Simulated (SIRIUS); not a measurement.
# LuAs (Fm-3m) in SIRIUS: convergence with density tol

Aim: find how far density tol must go before the results for LuAs settle, at PBE. This setting moves, with any that are tied to it; all else stays.

Program: SIRIUS 7.12.0. These are calculated values, not measurements. Logs are shortened: lines on timing, memory, paths and dates and some standing lists are left out, and cuts for length are marked. The log counts tension as positive stress, the text compression.

### 1 The crystal as given

Symmetry: Fm-3m, No. 225, cubic system. The conventional cell has a = 5.676 Å, b = 5.676 Å, c = 5.676 Å, α = 90.00°, β = 90.00°, γ = 90.00°. Lu (site symmetry m-3m) has 6 As at 2.84 Å as nearest neighbours. Around As (site symmetry m-3m) lie 6 Lu at 2.84 Å.

The cell is a database's computed one.

### 2 With density tol 0.01

sirius.json

```json
{
  "control": {
    "processing_unit": "cpu",
    "verbosity": 2,
    "num_bands_to_print": 21,
    "print_forces": true,
    "print_stress": true
  },
  "parameters": {
    "electronic_structure_method": "pseudopotential",
    "xc_functionals": ["XC_GGA_X_PBE", "XC_GGA_C_PBE"],
    "gk_cutoff": 9.2,
    "pw_cutoff": 18.4,
    "ngridk": [8, 8, 8],
    "shiftk": [0, 0, 0],
    "smearing": "fermi_dirac",
    "smearing_width": 0.0018374661,
    "num_bands": 21,
    "num_mag_dims": 0,
    "num_dft_iter": 100,
    "energy_tol": 0.01,
    "density_tol": 0.01
  },
  "iterative_solver": {
    "type": "davidson",
    "min_tolerance": 1e-10
  },
  "mixer": {
    "type": "anderson",
    "beta": 0.7,
    "max_history": 8
  },
  "settings": {
    "tol_ne": 1e-10,
    "pseudo_grid_cutoff": 6.5
  },
  "unit_cell": {
    "lattice_vectors": [
      [0.0, 5.363403201277, 5.363403201277],
      [5.363403201277, 0.0, 5.363403201277],
      [5.363403201277, 5.363403201277, 0.0]
    ],
    "atom_coordinate_units": "lattice",
    "atom_types": ["Lu", "As"],
    "atom_files": {
      "As": "As.json",
      "Lu": "Lu.json"
    },
    "atoms": {
      "Lu": [
        [0.5, 0.5, 0.5]
      ],
      "As": [
        [0.0, 0.0, 0.0]
      ]
    }
  }
}
```

Potentials or basis: PseudoDojo 0.4.1 PBE standard (scalar relativistic) with PseudoDojo 0.4 PBE 3+ lanthanides (scalar relativistic).

Run with:

```sh
$ upf_to_json As.upf
$ upf_to_json Lu.upf
$ OMP_NUM_THREADS=1 sirius.scf --input=sirius.json --output=out.json --task=0
```

The log of the run:

```text
[info] SIRIUS version : 7.12.0
[info] number of MPI ranks           : 1
[info] MPI grid                      : 1 1
[info] maximum number of OMP threads : 1
[fft] FFT context for density and potential
[fft] =====================================
[fft]   comm size                             : 1
[fft]   plane wave cutoff                     : 18.4
[fft]   grid size                             : 48 48 48   total : 110592
[fft]   grid limits                           : -23 24   -23 24   -23 24
[fft]   number of G-vectors within the cutoff : 16228
[fft]   local number of G-vectors             : 16228
[fft]   number of G-shells                    : 878
[fft] FFT context for coarse grid
[fft] =====================================
[fft]   comm size                             : 1
[fft]   plane wave cutoff                     : 18.4
[fft]   grid size                             : 48 48 48   total : 110592
[fft]   grid limits                           : -23 24   -23 24   -23 24
[fft]   number of G-vectors within the cutoff : 16228
[fft]   local number of G-vectors             : 16228
[fft]   number of G-shells                    : 878
[unit cell] lattice vectors
[unit cell]   a1 :       0.0000000000      5.3634032013      5.3634032013
[unit cell]   a2 :       5.3634032013      0.0000000000      5.3634032013
[unit cell]   a3 :       5.3634032013      5.3634032013      0.0000000000
[unit cell] reciprocal lattice vectors
[unit cell]   b1 :      -0.5857461272      0.5857461272      0.5857461272
[unit cell]   b2 :       0.5857461272     -0.5857461272      0.5857461272
[unit cell]   b3 :       0.5857461272      0.5857461272     -0.5857461272
[unit cell] unit cell volume :       308.56832022 [a.u.^3]
[unit cell] 1/sqrt(omega)    :         0.05692779
[unit cell] MT volume        :         0.00000000 ( 0.00%)
[unit cell] IT volume        :       308.56832022 (100.00%)
[unit cell] number of atom types : 2
[... 295 lines left out ...]
[find] smearing (-TS)                 :      -0.00009319
[find] SCF correction                 :       0.01096887
[find] Total energy                   :    -153.48465978 (Ha),    -306.96931955 (Ry)
[find] Free energy (E-TS)             :    -153.48475297 (Ha),    -306.96950594 (Ry)
[find] band gap (eV)                  :       0.00000000
[find] Efermi                         :       0.41225826
[ground_state] === stress tensor components [kbar] ===
[ground_state] === stress_kin ===
[ground_state] -56095.223037    0.000000    0.000000
[ground_state]     0.000000-56095.223037   -0.000000
[ground_state]     0.000000   -0.000000-56095.223037
[ground_state] === stress_har ===
[ground_state] -12081.267030    0.000000   -0.000000
[ground_state]     0.000000-12081.267030   -0.000000
[ground_state]    -0.000000   -0.000000-12081.267030
[ground_state] === stress_ewald ===
[ground_state] 28828.472980    0.000000   -0.000000
[ground_state]     0.00000028828.472980   -0.000000
[ground_state]    -0.000000   -0.00000028828.472980
[ground_state] === stress_vloc ===
[ground_state] -3915.430287    0.000000    0.000000
[ground_state]     0.000000-3915.430287    0.000000
[ground_state]     0.000000    0.000000-3915.430287
[ground_state] === stress_xc ===
[ground_state] -10661.520654    0.000000    0.000000
[ground_state]     0.000000-10661.520654    0.000000
[ground_state]     0.000000    0.000000-10661.520654
[ground_state] === stress_core ===
[ground_state] 18554.302578    0.000000    0.000000
[ground_state]     0.00000018554.302578    0.000000
[ground_state]     0.000000    0.00000018554.302578
[ground_state] === stress_nonloc ===
[ground_state] 35367.945535    0.000000    0.000000
[ground_state]     0.00000035367.945535    0.000000
[ground_state]     0.000000    0.00000035367.945535
[ground_state] === stress_us_nl ===
[ground_state] 35367.945535    0.000000    0.000000
[ground_state]     0.00000035367.945535    0.000000
[ground_state]     0.000000    0.00000035367.945535
[ground_state] === stress_total ===
[ground_state]    -2.719915    0.000000    0.000000
[ground_state]     0.000000   -2.719915   -0.000000
[ground_state]     0.000000   -0.000000   -2.719915
[ground_state] ==== total Forces in Ha/bohr =====
[ground_state] atom:    0, force:       0.0000000      0.0000000      0.0000000
[ground_state] atom:    1, force:       0.0000000      0.0000000      0.0000000
[ground_state] ==== ultrasoft contribution from Qij =====
[ground_state] atom:    0, force:       0.0000000      0.0000000      0.0000000
[ground_state] atom:    1, force:       0.0000000      0.0000000      0.0000000
[ground_state] ==== non-local contribution from Beta-projector =====
[ground_state] atom:    0, force:       0.0000000      0.0000000      0.0000000
[ground_state] atom:    1, force:       0.0000000      0.0000000      0.0000000
[ground_state] ==== contribution from local potential =====
[ground_state] atom:    0, force:       0.0000000      0.0000000      0.0000000
[ground_state] atom:    1, force:       0.0000000      0.0000000      0.0000000
[ground_state] ==== contribution from core density =====
[ground_state] atom:    0, force:       0.0000000      0.0000000      0.0000000
[ground_state] atom:    1, force:       0.0000000      0.0000000      0.0000000
[ground_state] ==== Ewald forces from ions =====
[ground_state] atom:    0, force:       0.0000000      0.0000000      0.0000000
[ground_state] atom:    1, force:       0.0000000      0.0000000      0.0000000
[~DFT_ground_state] local op. applied: 5881
[~DFT_ground_state] evp. work count: 1078.58
[~DFT_ground_state] number of iterative solver steps: 262
```

It took 13 s on 1 thread of Intel Xeon 6975P-C (Granite Rapids), shared host; peak memory 0.39 GiB.

What came out:

- Free energy: -4176.5329 eV
- Pressure: 0.3 GPa
- Band gap on the k mesh: none (metal or under the smearing width)

### 3 With density tol 0.001

Edit sirius.json of step 2 so:

```diff
@@ -20,4 +20,4 @@
     "num_dft_iter": 100,
-    "energy_tol": 0.01,
-    "density_tol": 0.01
+    "energy_tol": 0.001,
+    "density_tol": 0.001
   },
```

Potentials or basis: PseudoDojo 0.4.1 PBE standard (scalar relativistic) with PseudoDojo 0.4 PBE 3+ lanthanides (scalar relativistic).

Run with:

```sh
$ upf_to_json As.upf
$ upf_to_json Lu.upf
$ OMP_NUM_THREADS=1 sirius.scf --input=sirius.json --output=out.json --task=0
```

Run time: 15 s. Hardware: 1 thread of Intel Xeon 6975P-C (Granite Rapids), shared host; peak memory 0.4 GiB.

Results:

```yaml
Free_energy: -4176.5331 eV
Pressure: 0.6 GPa
Band_gap_on_the_k_mesh: none (metal or under the smearing width)
```

### 4 With density tol 0.0001

Edit sirius.json of step 3 so:

```diff
@@ -20,4 +20,4 @@
     "num_dft_iter": 100,
-    "energy_tol": 0.001,
-    "density_tol": 0.001
+    "energy_tol": 0.0001,
+    "density_tol": 0.0001
   },
```

Run with:

```sh
$ upf_to_json As.upf
$ upf_to_json Lu.upf
$ OMP_NUM_THREADS=1 sirius.scf --input=sirius.json --output=out.json --task=0
```

Run time: 20 s. Hardware: 1 thread of Intel Xeon 6975P-C (Granite Rapids), shared host; peak memory 0.4 GiB.

Results (log left out):

```yaml
Free_energy: -4176.5331 eV
Pressure: 0.6 GPa
Band_gap_on_the_k_mesh: none (metal or under the smearing width)
```

### 5 With density tol 1e-05

Edit sirius.json of step 4 so:

```diff
@@ -20,4 +20,4 @@
     "num_dft_iter": 100,
-    "energy_tol": 0.0001,
-    "density_tol": 0.0001
+    "energy_tol": 1e-05,
+    "density_tol": 1e-05
   },
```

Run with:

```sh
$ upf_to_json As.upf
$ upf_to_json Lu.upf
$ OMP_NUM_THREADS=1 sirius.scf --input=sirius.json --output=out.json --task=0
```

Run time: 23 s. Hardware: 1 thread of Intel Xeon 6975P-C (Granite Rapids), shared host; peak memory 0.4 GiB.

Results (log left out):

```
Free energy            : -4176.5331 eV
Pressure               : 0.6 GPa
Band gap on the k mesh : none (metal or under the smearing width)
```

### 6 With density tol 1e-06

Edit sirius.json of step 5 so:

```diff
@@ -20,4 +20,4 @@
     "num_dft_iter": 100,
-    "energy_tol": 1e-05,
-    "density_tol": 1e-05
+    "energy_tol": 1e-06,
+    "density_tol": 1e-06
   },
```

Potentials or basis: PseudoDojo 0.4.1 PBE standard (scalar relativistic) with PseudoDojo 0.4 PBE 3+ lanthanides (scalar relativistic).

Run with:

```sh
$ upf_to_json As.upf
$ upf_to_json Lu.upf
$ OMP_NUM_THREADS=1 sirius.scf --input=sirius.json --output=out.json --task=0
```

It took 28 s on 1 thread of Intel Xeon 6975P-C (Granite Rapids), shared host; peak memory 0.4 GiB.

The run converged. Its results:

| Property | Result |
| --- | --- |
| Free energy | -4176.5331 eV |
| Pressure | 0.6 GPa |
| Band gap on the k mesh | none (metal or under the smearing width) |

### 7 With density tol 1e-07

Edit sirius.json of step 6 so:

```diff
@@ -20,4 +20,4 @@
     "num_dft_iter": 100,
-    "energy_tol": 1e-06,
-    "density_tol": 1e-06
+    "energy_tol": 1e-07,
+    "density_tol": 1e-07
   },
```

Run with:

```sh
$ upf_to_json As.upf
$ upf_to_json Lu.upf
$ OMP_NUM_THREADS=1 sirius.scf --input=sirius.json --output=out.json --task=0
```

Run time: 34 s. Hardware: 1 thread of Intel Xeon 6975P-C (Granite Rapids), shared host; peak memory 0.39 GiB.

It converged, with:

| Quantity | Value |
| --- | --- |
| Free energy | -4176.5331 eV |
| Pressure | 0.6 GPa |
| Band gap on the k mesh | none (metal or under the smearing width) |

### 8 Result

| density tol | energy less the tightest run, at zero smearing (meV/atom) | pressure (GPa) | SCF cycles | CPU time (s) | peak memory (GiB) |
| --- | --- | --- | --- | --- | --- |
| 0.01 | 0.12 | 0.27 | 4 | 13 | 0.39 |
| 0.001 | 0.02 | 0.59 | 5 | 15 | 0.4 |
| 0.0001 | 0.00 | 0.58 | 7 | 19 | 0.4 |
| 1e-05 | 0.00 | 0.57 | 9 | 23 | 0.4 |
| 1e-06 | 0.00 | 0.57 | 12 | 28 | 0.4 |
| 1e-07 | 0.00 | 0.57 | 16 | 34 | 0.39 |

Against the tightest run, the energy stays within 1 meV/atom from 0.01 on; the pressure stays within 0.1 GPa from 0.001 on. The tightest run that finished is the yardstick and may itself not be fully converged.
